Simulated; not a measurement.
TlBr: Born charges and dielectric tensor with PBEsol

Crystal: TlBr.

```xyz
2
Lattice="3.9800 0.0000 0.0000 0.0000 3.9800 0.0000 0.0000 0.0000 3.9800" Properties=species:S:1:pos:R:3 pbc="T T T"
Tl    0.0000    0.0000    0.0000
Br    1.9900    1.9900    1.9900
```

```yaml
Program: an electronic-structure code
Task: Born charges and dielectric tensor
Functional: PBEsol
Potentials_or_basis: built-in PAW
Cutoff: "420 eV (not typed: the program's choice for these potentials)"
k_mesh: 7 × 7 × 7
Occupations: fixed
Spin: no spin polarisation
```

```json
{"Band gap on the k mesh": "2.19 eV, direct", "Electronic dielectric tensor (diagonal)": "6.25", "Born charges (mean of the diagonal)": "Tl +2.12; Br -2.12 e"}
```

Levels at points of the mesh, in eV from the valence-band top:
```csv
k point,band 7,band 8,band 9,band 10,band 11,band 12,band 13,band 14
"(0.00, 0.00, 0.00)",-4.53,-1.15,-1.15,-1.15,7.04,7.04,7.34,7.34
```

Electronic dielectric tensor:
```
6.25 0.00 0.00
0.00 6.25 0.00
0.00 0.00 6.25
```

Born effective charge tensors (e):
atom 1, Tl
```
2.12 0.00 0.00
0.00 2.12 0.00
0.00 0.00 2.12
```
atom 2, Br
```
-2.12  0.00  0.00
 0.00 -2.12  0.00
 0.00  0.00 -2.12
```

Run time: 11 s on 2 threads of Intel(R) Xeon(R) Platinum 8259CL CPU @ 2.50GHz (Skylake/Cascade Lake), on a shared host, peak memory 0.51 GiB.

Caveat: odd divisions of the mesh miss points on the zone boundary, where band edges often lie, so the gap on the mesh can be too wide; spin-orbit coupling is left out, which as a rule narrows the gap of such compounds by several tenths of an eV. Expect the measured gap to be larger: semilocal functionals such as PBEsol lack the derivative discontinuity.
